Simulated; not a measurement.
Crystal: HgSe.

```
Hg Se
1.0
     0.00000    2.90461    2.90461
     2.90461    0.00000    2.90461
     2.90461    2.90461    0.00000
Hg Se
1 1
Direct
  0.00000 0.00000 0.00000
  0.50000 0.50000 0.50000
```

Measurements of this composition are mostly on another form, of space group No. 216.

- Program: an electronic-structure code
- Task: relaxation of cell and atoms
- Functional: PBEsol0
- Potentials or basis: built-in PAW
- Cutoff: 420 eV (not typed: the program's choice for these potentials)
- k mesh: 4 × 4 × 4
- Occupations: fermi-dirac, width 0.05 eV
- Spin: no spin polarisation

At the start: volume 24.51 Å³/atom.

Task: Where does the relaxation end?

Result: It ends after 6 steps and the volume is 22.80 Å³/atom (-7.0 %); space group Fm-3m (No. 225, to 0.05 Å).

Step by step:
| step | energy change (eV) | largest force (eV/Å) | volume (Å³) |
| --- | --- | --- | --- |
| 1 | 0.0000 | 0.0000 | 49.01 |
| 2 | -0.0202 | 0.0000 | 43.13 |
| 3 | -0.0541 | 0.0000 | 45.96 |
| 4 | -0.0549 | 0.0000 | 45.63 |
| 5 | -0.0550 | 0.0000 | 45.59 |
| 6 | -0.0534 | 0.0000 | 45.59 |

Final structure:
```
CELL_PARAMETERS angstrom
0.00000 2.83539 2.83539
2.83539 0.00000 2.83539
2.83539 2.83539 0.00000
ATOMIC_POSITIONS crystal
Hg 0.00000 0.00000 0.00000
Se 0.50000 0.50000 0.50000
```

Caveat: the k mesh is coarse (spacing up to 0.47 Å⁻¹), so the values aren't converged, least of all with exact exchange; the plane-wave basis is chosen anew once the cell has moved, so the energies of steps on either side of that aren't comparable; the PAW data sets come from PBE, with cores solved anew for the run's functional, which leaves a small shift of forces and pressure.

The PBEsol0 cell relaxation behind this (2 atoms in its input) took 52 s (wall time) on one NVIDIA H100 GPU, with 2 threads of AMD EPYC 7R13 (Zen 3). The host was shared, and the program was a development build.
